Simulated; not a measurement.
GeSe: convergence with cutoff

Crystal: GeSe.

```xyz
2
Lattice="0.0000 2.8085 2.8085 2.8085 0.0000 2.8085 2.8085 2.8085 0.0000" Properties=species:S:1:pos:R:3 pbc="T T T"
Se    2.9022    2.7693    2.8654
Ge    0.0149    0.0134    0.0618
```

The cell comes from a database or a generator and needn't be the stable form of this composition.

The cell isn't the ideal one: atoms moved at random, drawn with an rms of 0.1 Å.

```yaml
Program: an electronic-structure code
Task: convergence study
Functional: PBEsol
Potentials_or_basis: all-electron LAPW, scalar-relativistic
Cutoff: 80 eV
Density_cutoff: 320 eV
Basis_error_allowed: 0.001 eV/atom
k_mesh: 5 × 5 × 5
Occupations: fermi-dirac, width 0.05 eV
Spin: no spin polarisation
```

These are the settings of the first run; the series varies cutoff, with any setting tied to it.

Hardware: 1 thread of Intel(R) Xeon(R) Platinum 8375C CPU @ 2.90GHz (Ice Lake), on a shared host.

Q: The values tried are 80 eV, 110 eV, 140 eV, 180 eV, 230 eV, 290 eV, 360 eV, 450 eV, 560 eV, loosest first. From which on does the energy stay within 1 meV/atom of the tightest run that finished?

A: From 230 eV on.

```tsv
cutoff	energy less the tightest run, at zero smearing (meV/atom)	pressure (GPa)	largest force (eV/Å)	SCF cycles	CPU time (s)	peak memory (GiB)
80 eV	130.33	-0.06	0.134	7	12	0.32
110 eV	33.52	-1.33	0.133	7	9.7	0.32
140 eV	8.98	-1.68	0.131	7	11	0.33
180 eV	1.80	-1.79	0.131	7	13	0.34
230 eV	0.26	-1.81	0.131	7	22	0.36
290 eV	0.03	-1.82	0.131	7	25	0.41
360 eV	0.01	-1.82	0.131	7	34	0.49
450 eV	0.00	-1.82	0.131	7	46	0.58
560 eV	0.00	-1.82	0.131	7	87	0.74
```

Against the tightest run, the pressure stays within 0.1 GPa from 180 eV on; the largest force stays within 0.005 eV/Å from 80 eV on. The tightest run that finished is the yardstick and may itself not be fully converged.
